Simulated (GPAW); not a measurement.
A calculation with GPAW 26.7.0 of Ta2C (ASE script, structure typed inline):

run.py

```python
from ase import Atoms
from ase.dft.bandgap import bandgap
from ase.io import write
from ase.units import Bohr, GPa
from gpaw import GPAW, PW
from gpaw.elf import elf_from_dft_calculation

atoms = Atoms(['Ta', 'Ta', 'C'],
              cell=[[3.1059, 0.0, 0.0],
                    [-1.55295, 2.6897883016, 0.0],
                    [0.0, 0.0, 4.9464]],
              scaled_positions=[[0.6666666667, 0.3333333333, 0.74799],
                                [0.3333333333, 0.6666666667, 0.25201],
                                [0.0, 0.0, 0.0]],
              pbc=True)

calc = GPAW(mode=PW(800),
            xc='PBE',
            kpts={'size': (10, 10, 6), 'gamma': True},
            occupations={'name': 'fermi-dirac', 'width': 0.05},
            nbands=29,
            convergence={'density': 1e-05, 'energy': 1e-05},
            maxiter=150,
            txt='gpaw.txt')
atoms.calc = calc
energy = atoms.get_potential_energy()
forces = atoms.get_forces()
stress = atoms.get_stress()
calc.write('gs.gpw')
write('result.traj', atoms)
print(f'Energy: {energy:.6f} eV')
print('Forces (eV/A):')
print(forces.round(4))
print('Stress (GPa):', (stress / GPa).round(3))
print('Fermi level:', round(calc.get_fermi_level(), 4), 'eV')
print(f'Gap: {bandgap(calc)[0]:.4f} eV, direct: {bandgap(calc, direct=True)[0]:.4f} eV')

# fields on the real-space grid
write('density.cube', atoms, data=calc.get_pseudo_density() * Bohr**3)
write('potential.cube', atoms, data=calc.get_electrostatic_potential())
write('elf.cube', atoms, data=elf_from_dft_calculation(calc).data)
```

Potentials or basis: GPAW PAW data sets (gpaw-data 1.2.1), pw.

The run is started by

```sh
$ OMP_NUM_THREADS=1 python run.py
```

Task: Write the same calculation in another form: native input, structure from a P1 CIF.

Result: As run:

File run.py:

```python
from ase.io import read
from gpaw import PW
from gpaw.dft import DFT

atoms = read('Ta2C.cif')

dft = DFT(atoms,
          mode=PW(800),
          xc='PBE',
          kpts={'size': (10, 10, 6), 'gamma': True},
          occupations={'name': 'fermi-dirac', 'width': 0.05},
          nbands=29,
          convergence={'density': 1e-05, 'energy': 1e-05},
          maxiter=150,
          txt='gpaw.txt')
print(f'Energy: {dft.calculate_energy():.6f} eV')
print('Forces (eV/A):')
print(dft.calculate_forces().round(4))
print('Stress (eV/A^3):', dft.calculate_stress().round(6))
dft.write_gpw_file('gs.gpw')
```

Contents of Ta2C.cif:

```cif
data_Ta2C
_cell_length_a 3.10590000
_cell_length_b 3.10590000
_cell_length_c 4.94640000
_cell_angle_alpha 90.00000000
_cell_angle_beta 90.00000000
_cell_angle_gamma 120.00000000
_space_group_name_H-M_alt 'P1'
_space_group_name_Hall 'P 1'
_space_group_IT_number 1
loop_
_space_group_symop_operation_xyz
'x,y,z'
loop_
_atom_site_label
_atom_site_type_symbol
_atom_site_symmetry_multiplicity
_atom_site_Wyckoff_symbol
_atom_site_fract_x
_atom_site_fract_y
_atom_site_fract_z
_atom_site_occupancy
Ta1 Ta 1 a 0.6666666667 0.3333333333 0.7479900000 1
Ta2 Ta 1 a 0.3333333333 0.6666666667 0.2520100000 1
C1 C 1 a 0.0000000000 0.0000000000 0.0000000000 1
```

Potentials or basis: GPAW PAW data sets (gpaw-data 1.2.1), pw.

Run with:

```sh
$ OMP_NUM_THREADS=1 python run.py
```

Both were run:

|  | ASE script, structure typed inline | native input, structure from a P1 CIF |
| --- | --- | --- |
| Pressure | 4.7 GPa | 4.7 GPa |
| Largest force | 0.259 eV/Å | 0.259 eV/Å |
| Band gap on the k mesh | none (metal or under the smearing width) | none (metal or under the smearing width) |

Keys that steer only the numerical path or the files written may differ.

Of two timed runs behind this (PBE single point; inputs of 3 atoms), the shorter needed 79 s of wall time and the longer 1.7 min, on one thread of Arm Neoverse V1 or Arm Neoverse V2. The hosts were shared, so the times are rough.
